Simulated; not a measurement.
SCF settings and convergence: VO

The cell (2 atoms) is VO in the coordinates of a database entry, unrelaxed (space group Fm-3m). Forces or pressure are large there, so the entry is far from the computed equilibrium and may be faulty or of a sample under other conditions, or the chosen U doesn't suit it. Source: COD entry 1537725; the sample's temperature and pressure aren't taken into account, and it need not be the stable phase.

```yaml
crystal:
  lattice:
    - [0.00000, 2.03550, 2.03550]
    - [2.03550, 0.00000, 2.03550]
    - [2.03550, 2.03550, 0.00000]
  atoms:
    - { symbol: O, position: [0.00000, 0.00000, 0.00000] }
    - { symbol: V, position: [0.50000, 0.50000, 0.50000] }
```

Numbers behind element symbols give the atom's place in this list.

Level of theory: DFT, PBE+U, PAW, plane waves, scalar-relativistic (development build ahead of 0.2.0).

```json
{
  "Hubbard term (Dudarev form)": "U − J = 3.25 eV on V d, on Löwdin-orthonormalised all-electron atomic orbitals",
  "Plane-wave cutoff": "420 eV",
  "k-point mesh": "8×8×8 (Γ-centred)",
  "Occupations": "Fermi–Dirac smearing, 0.05 eV",
  "Valence electrons": "19",
  "Spin": "collinear, starting moments V2 2.00 μB"
}
```

Moments by site are taken inside atomic spheres; the rest lies between them.

The starting density is a sum of atomic densities. β is the mixing step of the charge; the magnetisation has a step of its own, which the program sets unless it is named.

A static U favours moments and orbital order; the result depends on U and need not be the measured state. With one magnetic atom in the cell its copies can only be parallel; orders in a larger cell may lie lower. Only one magnetic start was run, with no search, so the state need not be the lowest.

Command:
```sh
dft run input.yaml --threads 2 --pin off --max-ram 5120MiB --backend cpu --events-out ev --progress --plain --runs-dir out
```

Machine: 2 threads of Intel(R) Xeon(R) 6975P-C (Granite Rapids) (shared host).

One run per row. The search for lower states is off throughout, and rows that name a mixer don't switch to direct minimisation unless they say so. “A, then B” is a new run with the settings A changed by B. Counts include iterations that the program adds to test a close or to solve more bands, and some failed runs stop two short of their limit.

```tsv
settings	iteration limit	outcome	wall time (s)	result against the default run
default SCF settings	default	converged in 15 iterations	0.87	reference
k-point mesh 4x4x4	100	converged in 13 iterations	0.53	free energy shifted by +1.8 meV/atom, pressure 73.4 GPa against 76.3
Broyden, β 0.5, history 4, no preconditioner	100	converged in 13 iterations	0.86	the same free energy
linear mixing, β 0.1, no preconditioner	100	converged in 90 iterations	1.9	the same free energy
0 bands beyond the filled ones	100	input refused	0.06	inconsistent input (scf.n_extra_bands): n_bands = 10 cannot host the net starting moment ∣Σ_I m_I∣ = 2.0000 μB: [...]
0 bands beyond the filled ones, then 12 bands beyond the filled ones	100	converged in 15 iterations	0.99	the same free energy
direct minimisation	150	converged in 13 iterations	1.2	the same free energy
Broyden, β 0.4, magnetisation mixing 0.4	100	converged in 13 iterations	0.84	the same free energy
1 band beyond the filled ones	100	converged in 15 iterations	0.88	the same free energy
Broyden, β 0.5, preconditioner Kerker scaled by the density of states	100	converged in 13 iterations	0.81	the same free energy
```

With the default settings (MSR1 mixing, preconditioner none) the run converges, spin-polarised, site moments V2 2.16 μB, total 2.99 μB per cell, no gap on the k-mesh. At the default threshold and band count the same state takes 13 iterations at best (“Broyden, β 0.5, history 4, no preconditioner”) and 90 at worst (“linear mixing, β 0.1, no preconditioner”). 1 of 10 runs gave no result.
